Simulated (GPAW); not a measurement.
## AlPt in GPAW: the effect of functional

Crystal: AlPt.

```xyz
2
Lattice="3.0915 0.0000 0.0000 0.0000 3.0915 0.0000 0.0000 0.0000 3.0915" Properties=species:S:1:pos:R:3 pbc="T T T"
Pt    1.5458    1.5458    1.5458
Al    0.0000    0.0000    0.0000
```

Measurements of this composition are mostly on another form, of space group No. 198.

| Property | Result |
| --- | --- |
| Program | GPAW 26.7.0 |
| Cutoff | 510 eV |
| Basis | pw |
| k mesh | 9 × 9 × 9 |
| Occupations | fermi-dirac, width 0.05 eV |
| Spin | no spin polarisation |
| Task of each run | phonons |

The series moves functional from these settings.

| functional | highest frequency (cm^-1) | pressure (GPa) | lowest optical (cm^-1) | volume per atom (A^3/atom) |
| --- | --- | --- | --- | --- |
| LDA | 225.2 | -0.02117 | 225.2 | 14.06 |
| PBEsol | 224.8 | -0.003178 | 224.8 | 14.37 |
| PBE | ? | ? | ? | ? |
| r2SCAN | 224.3 | -0.000972 | 224.3 | 14.49 |

Problem. What does the run at PBE give?

Solution. Highest frequency (cm^-1) 210.5; pressure (GPa) 0.000145; lowest optical (cm^-1) 210.5; volume per atom (A^3/atom) 14.79.

Run time: the GPAW run behind this (2 atoms in its input) took 7.6 min on one thread of Arm Neoverse V2. The host was shared with other jobs, which can slow a run.
